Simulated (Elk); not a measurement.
The system is AgI.

```
I Ag
1.0
     0.00000    3.08450    3.08450
     3.08450    0.00000    3.08450
     3.08450    3.08450    0.00000
I Ag
1 1
Direct
  0.50000 0.50000 0.50000
  0.00000 0.00000 0.00000
```

Measurements of this composition are mostly on another form, of space group No. 229.

Base run:

| Property | Result |
| --- | --- |
| Program | Elk 11.2.3 (patched build) |
| Functional | TB-mBJ |
| Potentials or basis | APW+lo |
| rgkmax | 8 |
| k mesh | 8 × 8 × 8 |
| Occupations | fermi-dirac, width 0.05 eV |
| Spin | no spin polarisation |

Its results: band gap on the k mesh 2.30 eV, indirect (least direct gap 3.87 eV).

Problem. The run is repeated on the same cell with these changes: functional from TB-mBJ to PBEsol. What comes out?

Solution. Band gap on the k mesh 0.61 eV, indirect (least direct gap 2.11 eV).

Caveats: spin-orbit coupling is left out, which moves the levels of the heavy elements; some core charge leaks from the spheres; this is a model potential without an energy functional, so only levels have meaning (some runs).

Wall-clock times with 2 atoms in the input: PBEsol band structure, 15 s; TB-mBJ band structure, 2.2 min. They ran on 2 threads of Arm Neoverse V2. Launch command: `OMP_NUM_THREADS=2 elk`. This isn't a like-for-like benchmark. The hosts were shared with other jobs.
